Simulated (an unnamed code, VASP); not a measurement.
## B27P26 (V_P) in two plane-wave programs

One calculation is typed for both programs; each brings its own data sets. How far apart do they land? The cell is taken from a series of runs on this material, whose earlier steps may have relaxed, scaled, displaced or heated it; both programs get it as it stands.

Calculated with the unnamed code; plane waves, with VASP 6.6.1 beside it; r2SCAN.

## 1. The starting structure

The cell holds 53 atoms: 27 B and 26 P. Its edges and angles: a = 9.623 Å, b = 9.623 Å, c = 9.623 Å, α = 60.0°, β = 60.0°, γ = 60.0°. It derives from BP (BP (F-43m)). Nearest the centre at fractional (0.250, 0.583, 0.583): B18 at 2.23 Å, B17 at 2.24 Å, B9 at 2.24 Å, B15 at 2.25 Å, P31 at 3.20 Å, P33 at 3.20 Å, P49 at 3.20 Å, P29 at 3.20 Å. The cell carries charge +2.

Coordinates:

```cif
data_structure
_symmetry_space_group_name_H-M 'P 1'
_symmetry_Int_Tables_number 1
_cell_length_a 9.6231
_cell_length_b 9.6231
_cell_length_c 9.6231
_cell_angle_alpha 60.000
_cell_angle_beta 60.000
_cell_angle_gamma 60.000
_cell_volume 630.13
loop_
_atom_site_label
_atom_site_type_symbol
_atom_site_fract_x
_atom_site_fract_y
_atom_site_fract_z
_atom_site_occupancy
B1 B 0.99933 0.00016 0.00111 1
B2 B 0.99927 0.99982 0.33345 1
B3 B 0.99927 0.99993 0.66913 1
B4 B 0.99925 0.33238 0.00090 1
B5 B 0.99989 0.33319 0.33429 1
B6 B 0.99918 0.33240 0.66917 1
B7 B 0.99928 0.66809 0.00096 1
B8 B 0.99922 0.66810 0.33347 1
B9 B 0.96441 0.67842 0.67947 1
B10 B 0.33447 0.99875 0.99985 1
B11 B 0.33476 0.99992 0.33358 1
B12 B 0.33435 0.99872 0.66861 1
B13 B 0.33473 0.33252 0.00100 1
B14 B 0.33484 0.33238 0.33349 1
B15 B 0.34580 0.29676 0.67964 1
B16 B 0.33433 0.66758 0.99975 1
B17 B 0.34588 0.67841 0.29795 1
B18 B 0.34483 0.67750 0.67860 1
B19 B 0.66657 0.00017 0.00110 1
B20 B 0.66659 0.00008 0.33390 1
B21 B 0.66578 0.99864 0.66865 1
B22 B 0.66659 0.33292 0.00104 1
B23 B 0.66686 0.33228 0.33338 1
B24 B 0.66681 0.33245 0.66905 1
B25 B 0.66578 0.66759 0.99970 1
B26 B 0.66686 0.66798 0.33348 1
B27 B 0.66561 0.66751 0.66857 1
P28 P 0.25048 0.24966 0.25085 1
P29 P 0.24852 0.25159 0.58235 1
P30 P 0.24841 0.25168 0.91941 1
P31 P 0.24854 0.58119 0.25270 1
P32 P 0.24873 0.58130 0.91887 1
P33 P 0.24841 0.91823 0.25286 1
P34 P 0.24874 0.91772 0.58250 1
P35 P 0.24951 0.91662 0.91778 1
P36 P 0.58423 0.24927 0.25039 1
P37 P 0.58564 0.25154 0.58225 1
P38 P 0.58424 0.24931 0.91775 1
P39 P 0.58570 0.58115 0.25261 1
P40 P 0.58539 0.58114 0.58227 1
P41 P 0.58391 0.58227 0.91768 1
P42 P 0.58426 0.91657 0.25046 1
P43 P 0.58395 0.91650 0.58340 1
P44 P 0.58389 0.91665 0.91778 1
P45 P 0.91715 0.24970 0.25079 1
P46 P 0.91731 0.24959 0.58400 1
P47 P 0.91667 0.24935 0.91785 1
P48 P 0.91734 0.58281 0.25075 1
P49 P 0.91893 0.58108 0.58222 1
P50 P 0.91880 0.58121 0.91941 1
P51 P 0.91668 0.91669 0.25045 1
P52 P 0.91878 0.91836 0.58230 1
P53 P 0.91676 0.91667 0.91787 1
```

## 2. The unnamed code: single point, r2SCAN

The unnamed code runs on its PAW soft_1 files.

A single point takes one fixed geometry, so differences don't come from the geometry; what else differs is listed under the comparison.

Input file input.yaml:

```yaml
crystal:
  checkpoint: "../qp2_M1.relax.run"
  host: checkpoint
total_charge: 2
basis:
  ecutwfc: 500
  xc_grid: 2
hamiltonian:
  xc: r2scan
  pseudopotentials: { kind: paw, paw: { folder: soft_1 } }
kpoints:
  mp_grid: { grid: [2, 2, 2], shift: [0.5, 0.5, 0.5] }
magnetization:
  spin_polarized: true
  initial_magnetization: 1
  spin_locking: { lock_magnetization: hard }
scf:
  occupations: { method: fixed }
  max_iter: 60
output:
  forces: true
  eigenvalues: true
  charged_corrections:
    epsilon: 9.31
    static_epsilon: 9.42
    defect_position: [0.25, 0.583333, 0.583333]
  eigenstates: { localisation: true }
  populations: true
  efg: {}
checkpoint:
  read: "../qp2_M1.relax.run"
  write: "../qp2_M1.point.run"
  compress: false
  write_wavefunctions: false
  write_every: 100000
```

Run with:

```sh
$ dft run input.yaml --threads 4 --pin off --max-ram 7536MiB --backend cpu --events-out ev --progress --plain --runs-dir out
```

Numbers of over 12 decimals in the logs are rounded to 6 here.

Output:

```text
Warning: This run holds its total moment fixed (magnetization.spin_locking.lock_magnetization: hard) and mixes its density by anderson or broyden (scf.mixing.algorithm, typed or taken by auto). Slabs with a fixed moment have converged under broyden above another state at the same moment, at the default mixing steps and at smaller ones, and under scf.lower_state_search: standard, light or off a state that such a mixer [...]
crystal.checkpoint: the structure is that of <dir>, a `relax` run, at its step 6: its result, under r2scan at a charge of 2 e; 53 atoms read, 0 with a starting moment; crystal.structure_sha256 for this input is
Engine: dft, x86_64-unknown-linux-gnu
Pseudopotentials: kind: paw
Pseudopotential: B, paw, valence charge 3, recommended cutoff 500 eV (meta_gga), soft_1/B.paw
Pseudopotential: P, paw, valence charge 5, recommended cutoff 500 eV (meta_gga), soft_1/P.paw
Functional definition: r2SCAN
  parameter k0 = 0.174
  parameter k1 = 0.065
  parameter a1 = 4.9479
  exchange = r2scan_x(k0 = k0, k1 = k1, a1 = a1)
  correlation = r2scan_c
Crystal: 53 atoms, lattice volume = 630.129 Å³
Basis set: ecut = 500 eV, 16049 PW (Γ), exchange–correlation on 144×144×144 points (8 copies of the dense FFT grid, shifted against one another)
Bands: 158, of which v1, the nominal top of the filled ones, is band 105 counted from 1 (104 counted from 0)
Symmetry: 1 space group operations
Space group: P1 (ITA 1), of the structure as read, at distance tolerance 8.6e-5 Å
Magnetic group: BNS 1.1 (UNI 1), of the structure as read, at distance tolerance 8.6e-5 Å
k-points: 4 of 8 (time reversal used)
Non-local potential: B, projectors of the file, l = 0: 2, l = 1: 2, l = 2: 1
Non-local potential: P, projectors of the file, l = 0: 2, l = 1: 2, l = 2: 1
PAW form: soft (Blöchl's): semilocal exchange-correlation on the pseudo side does not see the compensation charge
PAW frozen core: B, regenerated for the run's functional (the file was generated under x = pbe(κ = 0.804, μ = 0.219515), c = pbe(β = 0.066725))
PAW frozen core: P, regenerated for the run's functional (the file was generated under x = pbe(κ = 0.804, μ = 0.219515), c = pbe(β = 0.066725))
PAW one-centre angular grid: B, 302 points (default); XC on 223 of its mesh's 2233 points in the sphere
PAW one-centre angular grid: P, 302 points (default); XC on 160 Gauss nodes
Initial density: read from a saved state, or passed on in memory by an earlier SCF of this step, an earlier step, the calling program or the single point that the run made first
Stability of the state it starts from, as read at its close in the collinear treatment: not read, because the mixer in use, unlike msr1, does not test its closes by its own steps (another_mixer); its run was given moments
Starting moments: Σ|m| = 1 μB on 53 of 53 sites; this step starts from the density that it was given
Initial wavefunctions: those read from a saved state, or passed on in memory by an earlier step or the calling program
Functional: x = r2scan, c = r2scan; τ floored in thin density (d = 2e-4 eV/Å³)
SCF iter   1: F=—  HF=-24003.837673 eV  |F-HF|=—  |Δ(HF+E_count)|=         —  Δρ=6.91e-7 (↑6.91e-7 ↓6.85e-7)  dr2=1.52e-8  dr2_τ=4.36e-11  dr2_m=6.02e-12  M=1.000 μB ∫|m|=1.136 μB  β_m=1.20  ethr=2.31e-11  ⟨swp⟩=3.4  Hψ=2943  notcnv=0
preconditioner: auto → Resta (q_TF=auto, 2.270 Å⁻¹)  ε∞=4.6  [insulator: Δε(μ)=0.056 eV  Ē_g=11.248 eV  n_scr=136 (ndim 8)  ℏωp=21.4 eV  f_vac=0.000  ε∞_Penn≈4.6]
spin=Collinear: Resta preconditioning applied to the charge; magnetization (m = ρ↑ − ρ↓) channel mixes plain (no charge-response kernel on spin).
SCF iter   2: F=-24003.837673 eV  HF=-24003.837673 eV  |F-HF|=3.90e-9  |Δ(HF+E_count)|=   3.04e-9  Δρ=5.39e-7 (↑5.39e-7 ↓5.36e-7)  dr2=9.48e-9  dr2_τ=2.58e-11  dr2_m=1.87e-12  M=1.000 μB ∫|m|=1.136 μB  ethr=7.28e-12  ⟨swp⟩=2.0  Hψ=2132  notcnv=0
SCF 1 converged in 2 iterations: F = -24003.837673 eV  dr2 = 9.48e-9
  greatest PAW one-centre occupation: 0.763 electrons in one spin orbital (limit 2), on the P atom at site 14 (counted from 0), in its partial waves of l = 0
this state was not tested for a lower state beside it, because the mixer in use, unlike msr1, does not test its closes by its own steps (another_mixer; see scf.mixing.algorithm and scf.lower_state_search)
SCF converged after 2 iterations
Magnetization: 1.0000 μB (105.0000 up, 104.0000 down)
Absolute magnetization: 1.1385 μB (∫|ρ↑−ρ↓|, with the PAW one-centre terms)
[...]
atom  52  B  V_zz =    +0.411522   η = 0.7044   by run symmetry: allowed
            electrostatic potential = -325.196088 V   contact ρ = 485.209771 e/Å³   contact ρ_s (e/Å³): all electrons +0.077215, valence +0.074203
  atom  53  P  V_zz =    +0.288713   η = 0.0095   by run symmetry: allowed
            electrostatic potential = -1494.797579 V   contact ρ = 16083.919493 e/Å³   contact ρ_s (e/Å³): all electrons -0.004754, valence -0.005277
--- Charged-cell corrections in eV (Makov–Payne, q = +2.000 e, ε = 9.310 of the electrons, 9.420 with the ions) ---
  F (periodic)     = -24003.837673  (uncorrected; the corrections below are reported, never added to it)
  E_corr1          = +1.042146  (monopole, q²α_M/2εL)
  F Makov-Payne    = n/a  (the rows are of the electrons' constant alone; dft place-levels tells what screens the charge)
  no potential alignment in this run, which stands beside a crystal: run the host's input off dft write-host-input, and read the two finished runs by dft place-levels (neither reads a slab, a wire or a sheet, whose cell leaves a vacuum)
--- Band table (eV; the first three rows and the last of 8) ---
  k-point 0 ↑: bands = [... 101 lower, 7.6167, 7.6625, 8.3486, 8.3694, 9.8375, 10.3131, 10.3175, 10.8764, ... 49 higher]
  k-point 1 ↑: bands = [... 101 lower, 7.5333, 7.8452, 8.1006, 8.3500, 9.3831, 10.1136, 10.2915, 10.7693, ... 49 higher]
  k-point 2 ↑: bands = [... 101 lower, 7.5348, 7.8458, 8.1021, 8.3493, 9.3842, 10.1137, 10.2910, 10.7710, ... 49 higher]
  k-point 3 ↓: bands = [... 101 lower, 7.5407, 7.8820, 8.1128, 8.8457, 9.7931, 10.6131, 10.6759, 10.7959, ... 49 higher]
--- Löwdin populations: 53 sites ---
  site symbol       q [e]    m [muB]
     0      B      3.6086     0.0059
     1      P      4.2716     0.0013
     2      B      3.6134     0.0051
     3      P      4.2608    -0.0040
     4      B      3.6119     0.0111
     5      P      4.2605    -0.0037
     6      B      3.6133     0.0054
     7      P      4.2609    -0.0041
     8      B      3.6146     0.0134
     9      B      3.6128     0.0083
    10      P      4.2597    -0.0100
    11      B      3.6121     0.0107
    12      P      4.2607    -0.0036
    13      B      3.6130     0.0075
    14      P      4.2599    -0.0097
    15      B      3.3761     0.1689
    16      P      4.2757     0.0078
    17      B      3.5661     0.0129
    18      P      4.2629     0.0054
    19      B      3.6107     0.0144
    20      P      4.2611    -0.0059
    21      B      3.5668     0.0157
    22      P      4.2633     0.0041
    23      B      3.6107     0.0145
[...]
45      B      3.6116     0.0119
    46      P      4.2612    -0.0058
    47      B      3.5668     0.0117
    48      P      4.2630     0.0066
    49      B      3.6119     0.0113
    50      P      4.2610    -0.0054
    51      B      3.5677     0.0129
    52      P      4.2636     0.0052
  spilling = 0.008523 (of n_electrons = 209.000000)
```

It took 46 s on 4 threads of Intel Xeon Platinum 8259CL at 2.50GHz (Skylake/Cascade Lake), shared host; peak memory 2.9 GiB.

## 3. VASP: single point, r2SCAN

The same cell, functional and mesh now go to VASP, with its own data sets.

Lines of VASP's logs that name or quote its potential files are left out.

Input file INCAR:

```
SYSTEM = B27P26
PREC = Accurate
ENCUT = 460
EDIFF = 1E-06
NELM = 200
ISMEAR = 0
SIGMA = 0.01
LREAL = Auto
ALGO = Normal
METAGGA = R2SCAN
LASPH = .TRUE.
NELECT = 209
NBANDS = 144
ISPIN = 2
MAGMOM = 0 0 0.01 0 0.01 0 0.01 0 0.06 0.01 0.01 0.01 0.01 0.01 0.05 0.01 0.05 0.08 0.01 0 0.01 0 0 0.01 0.01 0.01 0.01 0 0 0 0 -0 0 0 0 0 0 0 0 -0 0 0 0 0 0 0 0 0 0 0 0 0 0
LORBIT = 11
LWAVE = .FALSE.
LCHARG = .FALSE.
ISIF = 2
ISYM = 0
NUPDOWN = 1
GGA_COMPAT = .FALSE.
LMIXTAU = .TRUE.
KPAR = 4
```

Input file POSCAR:

```
B27P26
1.0
    0.0000000000      6.8045562257      6.8045562257
    6.8045562257      0.0000000000      6.8045562257
    6.8045562257      6.8045562257      0.0000000000
B P
27 26
Direct
    0.9993303433      0.0001572046      0.0011135439
    0.9992732053      0.9998182859      0.3334520647
    0.9992668851      0.9999277072      0.6691257637
    0.9992533715      0.3323799768      0.0008966458
    0.9998892072      0.3331887895      0.3342874411
    0.9991761948      0.3323962267      0.6691680363
    0.9992843551      0.6680858443      0.0009613166
    0.9992189375      0.6680967471      0.3334693595
    0.9644117790      0.6784189173      0.6794653278
    0.3344741279      0.9987453696      0.9998498820
    0.3347557342      0.9999160352      0.3335809501
    0.3343467105      0.9987213883      0.6686140595
    0.3347296064      0.3325237048      0.0009974383
    0.3348399207      0.3323843351      0.3334899011
    0.3457982237      0.2967639837      0.6796396849
    0.3343315743      0.6675755001      0.9997531246
    0.3458787723      0.6784123702      0.2979528566
    0.3448255235      0.6774968460      0.6785989417
    0.6665709487      0.0001650665      0.0010963589
    0.6665889753      0.0000774182      0.3338963953
    0.6657840189      0.9986402504      0.6686456850
    0.6665938420      0.3329203856      0.0010361877
    0.6668608435      0.3322767610      0.3333776202
    0.6668078612      0.3324493035      0.6690463340
    0.6657822370      0.6675863579      0.9997045624
    0.6668598412      0.6679840075      0.3334773441
    0.6656056507      0.6675067410      0.6685676055
    0.2504815178      0.2496589723      0.2508476909
    0.2485169108      0.2515927171      0.5823517615
    0.2484143481      0.2516753302      0.9194130926
    0.2485351731      0.5811880371      0.2527037187
    0.2487291644      0.5813012705      0.9188731358
    0.2484065647      0.9182262829      0.2528557635
    0.2487406256      0.9177244913      0.5824993630
    0.2495137936      0.9166182043      0.9177770033
    0.5842265368      0.2492653008      0.2503926991
    0.5856418189      0.2515440670      0.5822541847
    0.5842441222      0.2493137307      0.9177515018
    0.5857007941      0.5811500063      0.2526101235
    0.5853923486      0.5811443790      0.5822692315
    0.5839054326      0.5822680577      0.9176767455
    0.5842573602      0.9165738614      0.2504621194
    0.5839500312      0.9165000679      0.5834044232
    0.5838891577      0.9166459161      0.9177848572
    0.9171503034      0.2497034629      0.2507936516
    0.9173127823      0.2495938819      0.5840047378
    0.9166724853      0.2493459724      0.9178522612
    0.9173385950      0.5828116744      0.2507465772
    0.9189277231      0.5810800900      0.5822181493
    0.9187969541      0.5812092546      0.9194114846
    0.9166844444      0.9166936262      0.2504469557
    0.9187764522      0.9183585605      0.5822987137
    0.9167621400      0.9166748028      0.9178652074
```

Input file KPOINTS:

```
Points of the shifted mesh
8
Reciprocal
 0.2500000000  0.2500000000  0.2500000000 1
 0.2500000000  0.2500000000  0.7500000000 1
 0.2500000000  0.7500000000  0.2500000000 1
 0.2500000000  0.7500000000  0.7500000000 1
 0.7500000000  0.2500000000  0.2500000000 1
 0.7500000000  0.2500000000  0.7500000000 1
 0.7500000000  0.7500000000  0.2500000000 1
 0.7500000000  0.7500000000  0.7500000000 1
```

PAW data sets: B and P (PBE family, release 64).

Run with:

```sh
$ mpirun -np 8 vasp_std
```

Output:

```text
[banner, memory and clock lines left out]
running    8 mpi-ranks, on    1 nodes
[...]
|                                                                             |
|           W    W    AA    RRRRR   N    N  II  N    N   GGGG   !!!           |
|           W    W   A  A   R    R  NN   N  II  NN   N  G    G  !!!           |
|           W    W  A    A  R    R  N N  N  II  N N  N  G       !!!           |
|           W WW W  AAAAAA  RRRRR   N  N N  II  N  N N  G  GGG   !            |
|           WW  WW  A    A  R   R   N   NN  II  N   NN  G    G                |
|           W    W  A    A  R    R  N    N  II  N    N   GGGG   !!!           |
|                                                                             |
|     For optimal performance we recommend to set                             |
|       NCORE = 2 up to number-of-cores-per-socket                            |
|     NCORE specifies how many cores store one orbital (NPAR=cpu/NCORE).      |
|     This setting can greatly improve the performance of VASP for DFT.       |
[...]
DAV:   5    -0.514541504062E+03   -0.43707E-01   -0.43597E-01  5760   0.136E+00BRMIX: very serious problems
 the old and the new charge density differ
 old charge density:   211.00000 new  209.00000
BRMIX: very serious problems
 the old and the new charge density differ
 old charge density:   211.00000 new  209.00000
BRMIX: very serious problems
 the old and the new charge density differ
 old charge density:   211.00000 new  209.00000
BRMIX: very serious problems
 the old and the new charge density differ
 old charge density:   211.00000 new  209.00000
    0.409E+01
DAV:   6    -0.487678448344E+03    0.26863E+02   -0.23817E+01  5248   0.107E+01    0.248E+01
DAV:   7    -0.459814078222E+03    0.27864E+02   -0.60046E+00  5664   0.598E+00    0.502E+00
DAV:   8    -0.465873863420E+03   -0.60598E+01   -0.93753E+00  4960   0.759E+00    0.223E+00
DAV:   9    -0.467273693718E+03   -0.13998E+01   -0.10373E+00  5248   0.300E+00    0.120E+00
[...]
DAV:  17    -0.467296154384E+03   -0.30564E-05   -0.39286E-06  4968   0.664E-03    0.246E-03
DAV:  18    -0.467296156982E+03   -0.25976E-05   -0.97689E-07  3168   0.314E-03    0.766E-04
DAV:  19    -0.467296156922E+03    0.59903E-07   -0.19638E-07  2952   0.157E-03
   1 F= -.46729616E+03 E0= -.46729616E+03  d E =-.419705E-06  mag=     1.0000
```

Parts of OUTCAR (step 3):

```text
  FREE ENERGIE OF THE ION-ELECTRON SYSTEM (eV)
  ---------------------------------------------------
  free  energy   TOTEN  =      -467.2961569219 eV

  energy  without entropy=     -467.2961565022  energy(sigma->0) =     -467.29615671

 magnetization (x)
# of ion       s       p       d       tot
------------------------------------------
    1        0.000   0.004   0.000   0.004
    2        0.000   0.003   0.000   0.003
    3        0.001   0.006   0.000   0.007
    4        0.000   0.003   0.000   0.003
    5        0.001   0.008   0.000   0.009
    6        0.001   0.004   0.000   0.005
    7        0.001   0.006   0.000   0.006
    8        0.001   0.004   0.000   0.005
    9        0.010   0.054   0.000   0.064
   10        0.002   0.005   0.000   0.008
   11        0.001   0.008   0.000   0.009
   12        0.003   0.005   0.000   0.008
   13        0.001   0.008   0.000   0.009
[...]
--------------------------------------------------
tot          0.065   0.387   0.000   0.453

[... 1 further part left out ...]
```

The cell is charged against a uniform background.

The run ends at a pressure of -5.36 GPa, with forces up to 0.034 eV/Å.

## 4. Differences

Known differences besides the potentials themselves: VASP starts from the moments at which the unnamed code ended; VASP keeps PBE cores, the unnamed code makes them for the functional; fixed occupations in the unnamed code, narrow Gaussian smearing in VASP; the cutoff is 500 eV in the unnamed code and 460 eV in VASP (PREC = Accurate, projectors in real space); site moments are counted in spheres of each program's own size. Total energies have different zeros and are not compared.

The two programs side by side:

```csv
quantity,unnamed code,VASP,difference
"total moment, fixed by the input (μB)",1.00,1.00,0.00
moment on B18 (μB),0.08,0.10,-0.02
moment on B9 (μB),0.06,0.06,-0.01
moment on B17 (μB),0.05,0.06,-0.01
moment on B15 (μB),0.05,0.06,-0.01
```

The largest component of a force difference here is 18 meV/Å. The cell carries a charge of +2 e against a uniform background, so its pressure also hangs on how the neutralising background is counted, and in a defect's cell a gap may be the spacing between its levels.

## 5. Results

| Quantity | Value |
| --- | --- |
| difference in moment on B18 (single point, r2SCAN) | -0.016 μB |

In words: The difference in moment on B18 is -0.016 μB (single point, r2SCAN). Such differences can come from data sets, numerical settings and the points named under the comparisons, not from the functional's error against experiment.

[Lines on the potential files, build, host, timing and source positions are cut from VASP's logs without a mark.]

[Logs are printed without paths, hosts, clocks, repeated set-up lines and the standing remarks that a program may print on its own settings, such as how far it seeks lower states.]

[Hosts, paths, dates, database ids (printed as entryN), source tags and the programs' standing remarks are cut or masked in the printed files.]

[VASP runs that did not converge can be left out without a line of their own.]
